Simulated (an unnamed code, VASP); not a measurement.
Al11BH36 (a cell with a defect) in VASP and in the unnamed code

```
CELL_PARAMETERS angstrom
0.00000 7.35553 5.77509
5.38062 0.00000 5.77509
5.38062 7.35553 0.00000
ATOMIC_POSITIONS crystal
B 0.25000 0.25000 0.75000
Al 0.75000 0.75000 0.25000
Al 0.00000 0.00000 0.50000
Al 0.50000 0.50000 0.00000
Al 0.64872 0.35128 0.43614
Al 0.14872 0.85128 0.93614
Al 0.35128 0.64872 0.56386
Al 0.85128 0.14872 0.06386
Al 0.31386 0.18614 0.10128
Al 0.81386 0.68614 0.60128
Al 0.18614 0.31386 0.39872
Al 0.68614 0.81386 0.89872
H 0.50000 0.00000 0.00000
H 0.00000 0.50000 0.50000
H 0.75000 0.25000 0.25000
H 0.25000 0.75000 0.75000
H 0.81215 0.49665 0.26555
H 0.31215 0.99665 0.76555
H 0.49665 0.81215 0.42565
H 0.99665 0.31215 0.92565
H 0.17565 0.01555 0.24665
H 0.67565 0.51555 0.74665
H 0.01555 0.17565 0.56215
H 0.51555 0.67565 0.06215
H 0.68785 0.00335 0.23445
H 0.18785 0.50335 0.73445
H 0.00335 0.68785 0.07435
H 0.50335 0.18785 0.57435
H 0.32435 0.48445 0.25335
H 0.82435 0.98445 0.75335
H 0.48445 0.32435 0.93785
H 0.98445 0.82435 0.43785
H 0.01830 0.98170 0.11190
H 0.51830 0.48170 0.61190
H 0.98170 0.01830 0.88810
H 0.48170 0.51830 0.38810
H 0.13810 0.36190 0.23170
H 0.63810 0.86190 0.73170
H 0.36190 0.13810 0.26830
H 0.86190 0.63810 0.76830
H 0.82625 0.17375 0.45125
H 0.32625 0.67375 0.95125
H 0.17375 0.82625 0.54875
H 0.67375 0.32625 0.04875
H 0.29875 0.20125 0.92375
H 0.79875 0.70125 0.42375
H 0.20125 0.29875 0.57625
H 0.70125 0.79875 0.07625
```

Alike in both runs: task electric field gradients; functional PBE; k mesh 3 × 3 × 3; occupations fermi-dirac, width 0.01 eV; no spin polarisation.

```csv
,VASP,unnamed code
version,VASP 6.6.1,unnamed code
potentials or method,"VASP PAW PBE potentials, release 64 (B, Al, H)","plane-wave PAW, scalar-relativistic"
plane-wave cutoff (eV),520,420
valence electrons in the cell,72,72
```

```csv
,VASP,unnamed code,unnamed code less VASP
gap on the k mesh at the Fermi level (eV),1.93,1.94,+0.005
pressure (GPa),-1.7,-1.5,+0.18
largest component of the traceless stress (GPa),3.86,3.84,-0.020
rms of the force components (eV/Å),0.510,0.511,+0.0007
Vzz of the field gradient on the site that differs most (V/Å²),1.3,-1.4,-2.72
```

Atom by atom the forces differ by 0.002 eV/Å (rms over components).

Expect the measured gap to be larger: semilocal functionals such as PBE lack the derivative discontinuity.

Cost of the runs:

- unnamed code: 33 s of wall time on 1 thread of an Arm Neoverse V2, started by `dft run input.yaml --threads 1 --pin off --max-ram 2560MiB --backend cpu --events-out ev --progress --plain --runs-dir out`.

Each time is that of a single run on a shared host, so it is rough. A run may also have computed things that aren't shown. The unnamed code was a development build. These times show the scale of the cost.
